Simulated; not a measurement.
## YS under pressure: fit and missing row

YS, Fm-3m, a = 5.460 Å. The structure is a COD entry; whether it is the stable form wasn't checked. The program: PBEsol, PAW, 420 eV, Γ-centred 14×14×14 mesh on 2 atoms, Gaussian smearing 0.10 eV; no spin polarisation. Cell and atoms are relaxed at each pressure, and no other structure is tried, so the rows at high pressure may lie past a change of phase.

```
V (Å³/atom) P (GPa)
     13.844    90.00
     15.518    50.00
     17.195    24.99
     18.508    12.00
     19.615     4.07
     20.144     1.04
     20.350    -0.04
          ?    -0.99
```

Problem. Take V0 = 20.350 Å³/atom, count pressures from its P0 = -0.04 GPa, fit the third-order Birch–Murnaghan form to the other rows, and predict the missing volume.

Solution. With the Eulerian strain f = ½[(V0/V)^(2/3) − 1] and y = (P − P0)/[3f(1 + 2f)^(5/2)], the form is the line y = B0 + 1.5 B0 (B0′ − 4) f. Rows (f, y): 0.14641, 107.9; 0.09904, 107.2; 0.05943, 106.0; 0.03265, 104.9; 0.01241, 103.8; 0.00340, 104.1. Means f = 0.05889, y = 105.65; Σ(Δf)² = 0.01520, ΣΔfΔy = 0.4510; the slope is their ratio. y = 103.9 + 29.67 f GPa, so B0 = 103.9 GPa and B0′ = 4 + 2 × (29.67)/(3 × 103.9) = 4.19. P = -0.99 GPa is met at f = -0.00310 (y = 103.81), so V = V0 (1 + 2f)^(−3/2) = 20.541 Å³/atom. The run gave 20.543 Å³/atom, so the fit is 0.002 Å³/atom too low, within the rms miss on the fitted rows (0.006 Å³/atom).

The cell has an odd number of electrons and ran without spin polarisation, so a magnetic or disproportionated state may lie lower. The mesh isn't the same in all rows (14×14×14, 16×16×16).

Run times: 8 of the runs behind this (inputs of 2 atoms) needed 6.7 to 16 s of wall time each (median 8.8 s), on 1 to 2 threads of Arm Neoverse V1 or Arm Neoverse V2. Of these: PBEsol cell relaxation, 6.7 s on 2 threads. Launch command of the longest: `dft run input.yaml --threads 1 --pin off --max-ram 2560MiB --backend cpu --events-out ev --progress --plain --runs-dir out`. The hosts were shared with other jobs. The program was a development build.
